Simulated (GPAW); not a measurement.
# SiC (Moissanite 3C) (F-43m) in GPAW: a series of runs

The runs below take SiC (Moissanite 3C) through single point, relaxation of cell and atoms, with PBE, LDA.

All numbers are computed with GPAW 26.7.0; they aren't measurements. Logs are shortened: lines on timing, memory, paths and dates and some standing lists are left out, and cuts for length are marked. The log counts tension as positive stress, the text compression.

**The experiment to reproduce.**

“Insight into the structural, elastic and electronic properties of a new orthorhombic 6O-SiC polytype”, 2020, pmc:7200658 quotes, for a bulk crystal of SiC: band gap 2.4 eV (indirect).

How close the calculation comes is told below.

**1. Starting point**

Symmetry: F-43m, No. 216, cubic system. Conventional cell: a = 4.358 Å, b = 4.358 Å, c = 4.358 Å, α = 90.00°, β = 90.00°, γ = 90.00°. Si (site symmetry -43m) has 4 C at 1.89 Å as nearest neighbours. C (site symmetry -43m) is surrounded by 4 Si at 1.89 Å.

**2. Single point, PBE**

run.py

```python
from ase import Atoms
from ase.dft.bandgap import bandgap
from ase.io import write
from ase.units import GPa
from gpaw import GPAW, PW

atoms = Atoms(['Si', 'C'],
              cell=[[0.0, 2.179, 2.179],
                    [2.179, 0.0, 2.179],
                    [2.179, 2.179, 0.0]],
              scaled_positions=[[0.0, 0.0, 0.0],
                                [0.75, 0.75, 0.75]],
              pbc=True)

calc = GPAW(mode=PW(800),
            xc='PBE',
            kpts={'size': (10, 10, 10), 'gamma': True},
            occupations={'name': 'methfessel-paxton', 'order': 0, 'width': 0.011},
            nbands=11,
            convergence={'density': 1e-05, 'energy': 1e-05},
            maxiter=150,
            txt='gpaw.txt')
atoms.calc = calc
energy = atoms.get_potential_energy()
forces = atoms.get_forces()
stress = atoms.get_stress()
calc.write('gs.gpw')
write('result.traj', atoms)
print(f'Energy: {energy:.6f} eV')
print('Forces (eV/A):')
print(forces.round(4))
print('Stress (GPa):', (stress / GPa).round(3))
print('Fermi level:', round(calc.get_fermi_level(), 4), 'eV')
print(f'Gap: {bandgap(calc)[0]:.4f} eV, direct: {bandgap(calc, direct=True)[0]:.4f} eV')
```

Potentials or basis: GPAW PAW data sets (gpaw-data 1.2.1), pw.

The run is started by

```bash
OMP_NUM_THREADS=1 python run.py
```

gpaw.txt:

```text
__  _  _
 | _ |_)|_||  |
 |__||  | ||/\| - 26.7.0

Input parameters:
  mode=PW(ecut=800.0),
  convergence={'density': 1e-05, 'energy': 1e-05},
  kpts=MonkhorstPack(size=(10, 10, 10), gamma=True),
  maxiter=150,
  nbands=11,
  occupations=Occupations(name='methfessel-paxton', order=0, width=0.011),
  xc=XC(name='PBE')

Diagonalizing LCAO Hamiltonian
Converting LCAO to pw mode

                 C

       Si

Atoms  # Å, Bohr magnetons
|   | symbol |        x |        y |        z |    initial magnetic moments |
|---|--------|----------|----------|----------|-----------------------------|
| 0 |     Si | 0.000000 | 0.000000 | 0.000000 | ( 0.0000,  0.0000,  0.0000) |
| 1 |      C | 3.268500 | 3.268500 | 3.268500 | ( 0.0000,  0.0000,  0.0000) |

Unit cell  # Å
| periodic |        x |        y |        z |  lengths |    angles |
|----------|----------|----------|----------|----------|-----------|
|      yes | 0.000000 | 2.179000 | 2.179000 | 3.081571 | 60.000000 |
|      yes | 2.179000 | 0.000000 | 2.179000 | 3.081571 | 60.000000 |
|      yes | 2.179000 | 2.179000 | 0.000000 | 3.081571 | 60.000000 |

Number of symmetries: 24
Symmetry operations  # r_c * U_cc + t_c -> r_c
|    | kind |            matrix            |
|----|------|------------------------------|
|  0 |  E   |  1, 0, 0,  0, 1, 0,  0, 0, 1 |
|  1 |  σ   |  1, 0, 0,  0, 0, 1,  0, 1, 0 |
|  2 |  σ   |  1, 0,-1,  0, 1,-1,  0, 0,-1 |
|  3 |  C3  |  1, 0,-1,  0, 0,-1,  0, 1,-1 |
|  4 |  C3  |  1,-1, 0,  0,-1, 1,  0,-1, 0 |
|  5 |  σ   |  1,-1, 0,  0,-1, 0,  0,-1, 1 |
|  6 |  σ   |  0, 1, 0,  1, 0, 0,  0, 0, 1 |
|  7 |  C3  |  0, 1, 0,  0, 0, 1,  1, 0, 0 |
|  8 |  C2  |  0, 1,-1,  1, 0,-1,  0, 0,-1 |
|  9 |  S4  |  0, 1,-1,  0, 0,-1,  1, 0,-1 |
| 10 |  C3  |  0, 0, 1,  1, 0, 0,  0, 1, 0 |
| 11 |  σ   |  0, 0, 1,  0, 1, 0,  1, 0, 0 |
| 12 |  S4  |  0, 0,-1,  1, 0,-1,  0, 1,-1 |
| 13 |  C3  |  0, 0,-1,  0, 1,-1,  1, 0,-1 |
| 14 |  S4  |  0,-1, 1,  1,-1, 0,  0,-1, 0 |
| 15 |  C2  |  0,-1, 1,  0,-1, 0,  1,-1, 0 |
| 16 |  C3  |  0,-1, 0,  1,-1, 0,  0,-1, 1 |
| 17 |  S4  |  0,-1, 0,  0,-1, 1,  1,-1, 0 |
| 18 |  S4  | -1, 1, 0, -1, 0, 1, -1, 0, 0 |
| 19 |  C3  | -1, 1, 0, -1, 0, 0, -1, 0, 1 |
| 20 |  C3  | -1, 0, 1, -1, 1, 0, -1, 0, 0 |
| 21 |  S4  | -1, 0, 1, -1, 0, 0, -1, 1, 0 |
| 22 |  σ   | -1, 0, 0, -1, 1, 0, -1, 0, 1 |
| 23 |  C2  | -1, 0, 0, -1, 0, 1, -1, 1, 0 |

BZ-sampling:
  Number of BZ points: 1000
  Number of IBZ points: 47

  Monkhorst-Pack size: [10, 10, 10]
  Monkhorst-Pack shift: [0.05, 0.05, 0.05]

K-points  # in reciprocal-cell coordinates
|     |                                coordinates |     weight |
|-----|--------------------------------------------|------------|
|   0 | (  0.00000000,   0.00000000,   0.00000000) | 0.00100000 |
|   1 | (  0.10000000,   0.10000000,   0.00000000) | 0.00600000 |
|   2 | (  0.10000000,   0.10000000,   0.10000000) | 0.00800000 |
|   3 | (  0.20000000,   0.10000000,   0.10000000) | 0.01200000 |
|   4 | (  0.20000000,   0.20000000,   0.00000000) | 0.00600000 |
|   5 | (  0.20000000,   0.20000000,   0.10000000) | 0.02400000 |
|   6 | (  0.20000000,   0.20000000,   0.20000000) | 0.00800000 |
|   7 | (  0.30000000,   0.20000000,   0.10000000) | 0.02400000 |
|   8 | (  0.30000000,   0.20000000,   0.20000000) | 0.02400000 |
|   9 | (  0.30000000,   0.30000000,   0.00000000) | 0.00600000 |
| ... |                                            |            |
|  46 | (  0.50000000,   0.50000000,   0.50000000) | 0.00400000 |

Plane wave coefficients: 1090
Cutoff: 800.0 eV

Spin-components: 1 (collinear spins)
Bands:           11
Projectors:      10
Spin-degeneracy: 2
Datatype:        complex128

Parallelization:
  kpt:    1
  domain: 1
  band:   1

Density:
  Valence electrons: 8.0
  Components: 1
  Grid points: [21 21 21]
  Charge: 0.0  # |e|

Potential:
  Grid points: [21 21 21]

species:
  Si:
    name:    Silicon
    Z:       14.0
    valence: 4
    core:    10
    charge:  0.0  # [|e|]
    compensation charges:
      type: gauss
      rc: 0.33  # [Å]
      lmax: 2
    cutoffs:
      filter: 1.86  # [Å]
      core: 2.06  # [Å]
    projectors
    | kind |    occ | energy [eV] | rcut [Å] |
    |------|--------|-------------|----------|
    |   3s |  2.000 |     -10.812 |    1.058 |
    |   3p |  2.000 |      -4.081 |    1.058 |
    |    s |        |      16.399 |    1.058 |
    |    p |        |      23.130 |    1.058 |
    |    d |        |       0.000 |    1.058 |

    Using partial waves for Si as LCAO basis

  C:
    name:    Carbon
    Z:       6.0
    valence: 4
    core:    2
    charge:  0.0  # [|e|]
    compensation charges:
      type: gauss
      rc: 0.20  # [Å]
      lmax: 2
    cutoffs:
      filter: 1.14  # [Å]
      core: 1.14  # [Å]
    projectors
    | kind |    occ | energy [eV] | rcut [Å] |
    |------|--------|-------------|----------|
    |   2s |  2.000 |     -13.751 |    0.635 |
    |   2p |  2.000 |      -5.284 |    0.635 |
    |    s |        |      13.461 |    0.635 |
    |    p |        |      21.927 |    0.635 |
    |    d |        |       0.000 |    0.635 |

    Using partial waves for C as LCAO basis

Reference energy: -8913.972366  # eV

eigensolver:
  PPCG
  Converge bands: occupied
  niter=2

density mixing:
  MSR1-Mixer
  Pratt-step length: 0.05
  Maximum mixing coefficient: 0.75
  Old densities: 10
  SVD Regularization: 0.005
  Good broyden scale: 1.0
  Trust region scale: 1.0
  Backstep threshold: 4.0
  History deletion threshold: 6.0
  Fourier metric: weight=20.0, sigma=0.015

occupation numbers:
  Methfessel-Paxton:
    width: 0.0110  # eV
    order: 0

poisson solver:
  ecut: 6400.0  # eV

xc functional:
  name: PBE with 2 nearest neighbor stencil

convergence criteria:
- Maximum integral of absolute [dens]ity change: 1e-05 electrons / valence electron
- Maximum [total energy] change in last 3 cyles: 1e-05 eV / valence electron
- Maximum integral of absolute [eigenst]ate change: 4e-08 eV^2 / valence electron
maximum number of iterations: 150

SCF iterations
|iter     | |      energy | eigst |  dens |
|---------|-|-------------|-------|-------|
|iter:   1| |  -16.600380 | -0.14 |       |
|iter:   2| |  -16.224167 | -2.40 | -0.56 |
|iter:   3| |  -14.971365 | -0.86 | -0.61 |
|iter:   4| |  -14.976867 | -2.91 | -1.32 |
|iter:   5| |  -14.980123 | -3.44 | -1.68 |
|iter:   6| |  -14.980190 | -5.39 | -2.69 |
|iter:   7| |  -14.980196c| -6.57 | -3.26 |
|iter:   8| |  -14.980196c| -8.21c| -4.13 |
|iter:   9| |  -14.980196c| -8.47c| -5.07c|

Converged in 9 steps
Energy contributions relative to reference atoms: (reference = -8913.972366)

Energy contributions:
  Kinetic:          16.218554
  Coulomb:         -13.664417
  Zero:             -0.014558
  External:          0.000000
  Xc:              -17.519776
  Entropy:          -0.000000
  Spinorbit:         0.000000
  ----------------------------
  Free energy:     -14.980196
  Extrapolated:    -14.980196

dipole moment: (-8.058132, -8.058132, -8.058132)  # |e|*Ang

Fermi level: 9.457
Eigenvalues  # (at kpt = [0.000, 0.000, 0.000])
| band index |      eig [eV] | occ [0-2] |
|------------|---------------|-----------|
|          0 |        -7.165 |     2.000 |
|          1 |         8.249 |     2.000 |
|          2 |         8.249 |     2.000 |
|          3 |         8.249 |     2.000 |
|          4 |        14.507 |     0.000 |
|          5 |        15.550 |     0.000 |
|          6 |        15.550 |     0.000 |
|          7 |        15.550 |     0.000 |
|          8 |        22.761 |     0.000 |
|          9 |        22.762 |     0.000 |
|         10 |        24.741 |     0.000 |

Gap: 1.349 eV
Transition (v -> c):
  (s=0, k=0, n=3, [0.00, 0.00, 0.00]) -> (s=0, k=41, n=4, [0.50, 0.50, 0.00])
Direct/indirect transitions are different
Direct gap: 4.542 eV
Transition at: (s=0, k=41, n=3, [0.50, 0.50, 0.00])

Forces  # eV/Ang
|       x |       y |        z |
|---------|---------|----------|
| 0.00000 | 0.00000 |  0.00000 |  # Si   0
| 0.00000 | 0.00000 | -0.00000 |  # C    1

Stress tensor  # eV/Ang^3
|         x |         y |         z |
|-----------|-----------|-----------|
| -0.028154 | -0.000000 | -0.000000 |
| -0.000000 | -0.028154 | -0.000000 |
| -0.000000 | -0.000000 | -0.028154 |

# Writing to gs.gpw (mode='')
```

Run time: 14 s. Hardware: 1 thread of Arm Neoverse V1, shared host; peak memory 0.14 GiB.

What came out:

| Property | Result |
| --- | --- |
| Free energy | -14.9802 eV |
| Pressure | 4.5 GPa |
| Band gap on the k mesh | 1.35 eV, indirect (least direct gap 4.54 eV) |

**3. Relaxation of cell and atoms, PBE**

run.py

```python
from ase.filters import FrechetCellFilter
from ase.io import read, write
from ase.optimize import BFGS
from gpaw import GPAW, PW

atoms = read('SiC.xyz')

calc = GPAW(mode=PW(800),
            xc='PBE',
            kpts={'size': (10, 10, 10), 'gamma': True},
            occupations={'name': 'fermi-dirac', 'width': 0.05},
            nbands=11,
            convergence={'density': 1e-05, 'forces': 0.0001},
            maxiter=150,
            txt='gpaw.txt')
atoms.calc = calc
opt = BFGS(FrechetCellFilter(atoms), trajectory='relax.traj', logfile='-')
done = opt.run(fmax=0.02, steps=100)
calc.write('gs.gpw')
write('result.traj', atoms)
print('Converged:', done)
print('Cell:', atoms.cell.cellpar().round(4))
print('Volume:', round(atoms.get_volume(), 4))
print(atoms.get_scaled_positions().round(5))
```

SiC.xyz

```xyz
2
Lattice="0.0000000000 2.1790000000 2.1790000000 2.1790000000 0.0000000000 2.1790000000 2.1790000000 2.1790000000 0.0000000000" Properties=species:S:1:pos:R:3 pbc="T T T"
Si     0.0000000000      0.0000000000      0.0000000000
C      3.2685000000      3.2685000000      3.2685000000
```

Potentials or basis: GPAW PAW data sets (gpaw-data 1.2.1), pw.

The run is started by

```bash
OMP_NUM_THREADS=1 python run.py
```

Run time: 38 s. Hardware: 1 thread of Arm Neoverse V1, shared host; peak memory 0.18 GiB.

It converged, with:

```
Free energy                            : -14.9867 eV
Relaxed volume                         : 10.56 Å³/atom
Relaxed cell                           : a = 3.102 Å, b = 3.102 Å, c = 3.102 Å, α = 60.00°, β = 60.00°, γ = 60.00°
Space group after relaxing (to 0.05 Å) : F-43m (No. 216)
Energy gained by relaxing              : 3.3 meV/atom
Ionic steps                            : 3
Pressure after relaxing                : 0.1 GPa
Band gap on the k mesh                 : 1.37 eV, indirect (least direct gap 4.52 eV)
```

The path:
| step | energy change (eV) | largest force (eV/Å) | pressure (GPa) | volume (Å³) |
| --- | --- | --- | --- | --- |
| 1 | 0.0000 | 0.0000 | 4.51 | 20.69 |
| 2 | -0.0033 | 0.0000 | 3.09 | 20.82 |
| 3 | -0.0065 | 0.0000 | 0.06 | 21.11 |

Final structure:
```yaml
crystal:
  lattice:
    - [0.00000, 2.19363, 2.19363]
    - [2.19363, 0.00000, 2.19363]
    - [2.19363, 2.19363, 0.00000]
  atoms:
    - { symbol: Si, position: [0.00000, 0.00000, 0.00000] }
    - { symbol: C, position: [0.75000, 0.75000, 0.75000] }
```

Levels at points of the mesh, in eV from the valence-band top:
```
           k point  band 2  band 3  band 4  band 5  band 6  band 7
(0.00, 0.00, 0.00)    0.00    0.00    0.00    6.02    7.16    7.16
(0.50, 0.50, 0.00)   -7.74   -3.15   -3.15    1.37    4.24   13.79
(0.50, 0.50, 0.50)   -8.44   -1.05   -1.05    5.25    7.14    7.14
```

Caveat: the real-space grid changes only in steps as the cell moves. Zero-point motion and thermal expansion aren't in these numbers.

**4. Relaxation of cell and atoms, LDA, target pressure -1 GPa, at which the enthalpy is minimised**

run.py, as its differences from that of step 3:

```diff
@@ -3,2 +3,3 @@
 from ase.optimize import BFGS
+from ase.units import GPa
 from gpaw import GPAW, PW
@@ -8,3 +9,3 @@
 calc = GPAW(mode=PW(800),
-            xc='PBE',
+            xc='LDA',
             kpts={'size': (10, 10, 10), 'gamma': True},
@@ -16,4 +17,4 @@
 atoms.calc = calc
-opt = BFGS(FrechetCellFilter(atoms), trajectory='relax.traj', logfile='-')
-done = opt.run(fmax=0.02, steps=100)
+opt = BFGS(FrechetCellFilter(atoms, scalar_pressure=-1 * GPa), trajectory='relax.traj', logfile='-')
+done = opt.run(fmax=0.05, steps=40)
 calc.write('gs.gpw')
```

SiC.xyz is that of step 3.

Potentials or basis: the program's PAW data sets (release 1.2.1) made for this functional, pw.

The run is started by

```bash
OMP_NUM_THREADS=1 python run.py
```

It took 35 s on 1 thread of Arm Neoverse V1, shared host; peak memory 0.18 GiB.

It converged, with:

* Free energy: -16.6023 eV
* Relaxed volume: 10.24 Å³/atom
* Relaxed cell: a = 3.071 Å, b = 3.071 Å, c = 3.071 Å, α = 60.00°, β = 60.00°, γ = 60.00°
* Space group after relaxing (to 0.05 Å): F-43m (No. 216)
* Energy change on relaxing (the enthalpy is what falls): -1.3 meV/atom
* Ionic steps: 3
* Pressure after relaxing: -1.0 GPa
* Band gap on the k mesh: 1.30 eV, indirect (least direct gap 4.52 eV)

The path:
```
step  energy change (eV)  largest force (eV/Å)  pressure (GPa)  volume (Å³)
   1              0.0000                0.0000           -3.32        20.69
   2             -0.0011                0.0000           -2.62        20.63
   3             -0.0026                0.0000           -0.98        20.48
```

Final structure:
```xyz
2
Lattice="0.0000 2.1714 2.1714 2.1714 0.0000 2.1714 2.1714 2.1714 0.0000" Properties=species:S:1:pos:R:3 pbc="T T T"
Si    0.0000    0.0000    0.0000
C     3.2571    3.2571    3.2571
```

Levels at points of the mesh, in eV from the valence-band top:
| k point | band 1 | band 2 | band 3 | band 4 | band 5 | band 6 | band 7 |
| --- | --- | --- | --- | --- | --- | --- | --- |
| (0.00, 0.00, 0.00) | -15.41 | 0.00 | 0.00 | 0.00 | 6.46 | 7.28 | 7.28 |
| (0.50, 0.50, 0.00) | -10.26 | -7.85 | -3.22 | -3.22 | 1.30 | 4.22 | 13.97 |
| (0.50, 0.50, 0.50) | -11.75 | -8.62 | -1.06 | -1.06 | 5.49 | 7.18 | 7.18 |

Caveat: the real-space grid changes only in steps as the cell moves. A hybrid or GW would open this gap; LDA tends to underestimate it.

**5. The runs side by side**

```tsv
task	level	potentials or basis	cell	smearing	optimizer	fmax	max steps	convergence	target pressure	gap on the mesh (eV)	pressure (GPa)
single point	PBE	GPAW PAW data sets (gpaw-data 1.2.1), pw	as given	gaussian 0.011 eV	-	-	-	-	-	1.35	4.5
relaxation of cell and atoms	PBE	GPAW PAW data sets (gpaw-data 1.2.1), pw	relaxed	fermi-dirac 0.05 eV	BFGS	0.02 eV/Å	100	density=1e-05 forces=0.0001	-	1.37	0.1
relaxation of cell and atoms	LDA	the program's PAW data sets (release 1.2.1) made for this functional, pw	relaxed to -1 GPa	fermi-dirac 0.05 eV	BFGS	0.05 eV/Å	40	density=1e-05 forces=0.0001	-1 GPa	1.30	-1.0
```

Alike in all rows: no spin polarisation; k mesh 10 × 10 × 10; cutoff (eV) 800.

Caveats: the real-space grid changes only in steps as the cell moves (some runs).

Absolute energies hang on the potentials; compare differences alone.

**6. How close it comes**

Step 2. A measured gap of SiC is 2.4 eV (indirect; quoted in “Insight into the structural, elastic and electronic properties of a new orthorhombic 6O-SiC polytype”, 2020, pmc:7200658); the calculated 1.35 eV misses it by -1.05 eV. The value is that of PBE on a finite k mesh, which can miss the band edges, without temperature or zero-point motion. Semilocal functionals fall short of measured gaps as a rule.
